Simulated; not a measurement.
Method: DFT PBEsol, scalar-relativistic, plane waves, PAW.

Cutoff 420 eV; k points 12×12×10 on the computed 2-atom cell (Γ-centred); Gaussian smearing, width 0.10 eV; no spin polarisation.

```
CELL_PARAMETERS angstrom
0.00000 3.20589 3.20589
3.20589 0.00000 3.20589
3.08493 3.08493 0.12096
ATOMIC_POSITIONS crystal
In 0.99427 0.99427 0.01718
As 0.75573 0.75573 0.73282
```

**Question.** Is this geometry at equilibrium? Which atom feels the largest force?

**Answer.** It isn't. Atom 1 (In) feels (-0.85, -0.85, 0.85) eV/Å, 1.464 eV/Å in size, and symmetry-related atoms feel the same size.

**Question.** Give all forces and the stress.

**Answer.**
| atom | Fx | Fy | Fz |
| --- | --- | --- | --- |
| In1 | -0.845 | -0.845 | 0.845 |
| As2 | 0.845 | 0.845 | -0.845 |
Stress (GPa, compression positive):
```
-3.08  3.25 -3.25
 3.25 -3.08 -3.25
-3.25 -3.25 -3.08
```

Time and hardware: the PBEsol single point behind this (2 atoms in its input) took 35 s on one thread (processor not recorded). The program was a development build.
